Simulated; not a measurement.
## La vacancy in LaB2Rh2C, calculated

Computed with a plane-wave PAW code (scalar-relativistic, PAW set soft_2): PBE, no spin polarisation, 420 eV cutoff, k-mesh 4×4×4 shifted by half a step.

The relaxed host crystal (no gap at this level of theory):

```
B C La Rh
1.0
    -1.94796    1.94796    5.17188
     1.94796   -1.94796    5.17188
     1.94796    1.94796   -5.17188
B C La Rh
2 1 1 2
Direct
  0.35460 0.35460 0.00000
  0.64540 0.64540 0.00000
  0.50000 0.50000 0.00000
  0.00000 0.00000 0.00000
  0.25000 0.75000 0.50000
  0.75000 0.25000 0.50000
```

Supercell of 30 atoms, rows of the matrix [[2,0,1],[0,1,2],[-1,-2,-2]] times the cell vectors; La vacancy at (0.000, 0.000, 0.000) in fractions of the cell above. Atoms are relaxed at the host's cell, from a start shaken by 0.03 Å near the defect. The cell loses 1 of its 5 La, so this is a heavily defective crystal.

Distances from the empty La site (Å), by shell of the perfect crystal:

```
shell  perfect crystal  relaxed, charge 0
  4 C             2.75               2.79
```

```json
{"charge": "0", "gap of the cell on the mesh (eV)": "0.00"}
```

Formation energy of the neutral defect: 5.62 eV, taking atoms from and to the elements' standard states (no corrections for gases), so it belongs to those chemical potentials alone.

Relaxed cell at charge 0:

```
LaB2Rh2C V_La charge 0
1.0
    -1.9480    5.8439    5.1719
     5.8439    1.9480   -5.1719
    -5.8439   -1.9480   -5.1719
B C La Rh
10 5 4 10
Direct
  0.3998 0.2459 0.4453
  0.9896 0.6392 0.6393
  0.2005 0.4399 0.0495
  0.8101 0.8501 0.2488
  0.5991 0.0494 0.8385
  0.3998 0.9546 0.1539
  0.9895 0.3503 0.3503
  0.2004 0.1510 0.7606
  0.8100 0.5611 0.9599
  0.5991 0.7606 0.5496
  0.3998 0.1002 0.2996
  0.9951 0.4993 0.4958
  0.1969 0.2965 0.9004
  0.8044 0.7010 0.1033
  0.6027 0.9040 0.6987
  0.9892 0.9894 0.9996
  0.2106 0.8003 0.4103
  0.8105 0.2110 0.5995
  0.5889 0.4001 0.1888
  0.2993 0.4533 0.3541
  0.8998 0.8502 0.5496
  0.1013 0.6467 0.9466
  0.6984 0.0457 0.1446
  0.5002 0.2552 0.7530
  0.6983 0.5538 0.6526
  0.2994 0.9452 0.8461
  0.5003 0.7472 0.2450
  0.1014 0.1548 0.4546
  0.8998 0.3502 0.0496
```

Caveats: small supercell, so energies and levels can be off by tenths of an eV; one random start near the defect, so other minima are possible.

Removing La barely disturbs its carbon shell: the four C neighbours move outward, from 2.75 to 2.79 Å, while the nearest La atoms in the same layer shift towards the empty site. These opposite displacements fit a largely ionic role for La. Without the cation, the negatively polarised carbons lose an attractive centre and are drawn towards their remaining La neighbours, whereas those La atoms feel less mutual repulsion. The carbon shift is probably kept small by the strong covalent bonding of the B–C–B units to the Rh–B network.

La also supplies valence electrons to that network, so its loss leaves the framework electron-poor. In a metal this deficit is screened and taken up by states around the Fermi level, so a ladder of charge states, as in a semiconductor, has no meaning here. The cost of 5.62 eV suggests that La is firmly bound and that such vacancies are unfavourable in equilibrium with elemental La; La-poor conditions would lower the cost.

Wall time of the runs, where recorded: PBE single point (30 atoms), 8.6 s; PBE cell relaxation (6 atoms), 26 s; PBE relaxation (29 atoms), 4.6 min. They ran on 8 threads of Arm Neoverse V2. Launch command: `dft run input.yaml --threads 8 --pin off --max-ram 14336MiB --backend cpu --events-out ev --progress --plain --runs-dir out`. The times give a sense of scale, and aren't a controlled comparison. The machines were shared, so the times are rough. The program was a development build.
